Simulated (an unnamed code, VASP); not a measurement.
# One calculation of AlGaN2, two programs

```
Al Ga N
1.0
     3.22649    0.00000    0.00000
    -1.61325    2.79423    0.00000
     0.00000    0.00000    5.22850
Al Ga N
1 1 2
Direct
  0.00000 0.00000 0.99926
  0.66667 0.33333 0.49717
  0.66667 0.33333 0.11180
  0.00000 0.00000 0.62816
```

Alike in both runs: task single point; functional r2SCAN; k mesh 12 × 12 × 6; occupations gaussian, width 0.02 eV; no spin polarisation.

|  | VASP | unnamed code |
| --- | --- | --- |
| version | VASP 6.6.1 | unnamed code |
| potentials or method | VASP PAW PBE potentials, release 64 (Al, Ga_d, N) | scalar-relativistic, plane waves, PAW |
| plane-wave cutoff (eV) | 520 | 500 |
| valence electrons in the cell | 26 | 26 |

```csv
,VASP,unnamed code,unnamed code less VASP
gap on the k mesh at the Fermi level (eV),2.80,2.80,-0.005
least direct gap on the mesh (eV),2.80,2.80,-0.005
pressure (GPa),-13.4,-13.7,-0.27
largest component of the traceless stress (GPa),0.31,0.32,+0.003
rms of the force components (eV/Å),0.022,0.037,+0.0160
```

Atom by atom the forces differ by 0.026 eV/Å (rms over components).

Caveats: the PAW data sets were made with another functional, which shifts forces and pressure a little (VASP).

Cost of the runs:

- unnamed code: 37 s of wall time on 1 thread (processor not recorded), started by `dft run input.yaml --threads 1 --pin off --max-ram 1331MiB --backend cpu --events-out ev --progress --plain --runs-dir out`.

Each time is that of a single run on a host shared with other jobs, which can slow it. A run may also have computed things that aren't shown. The unnamed code was a development build. These times show the scale of the cost.
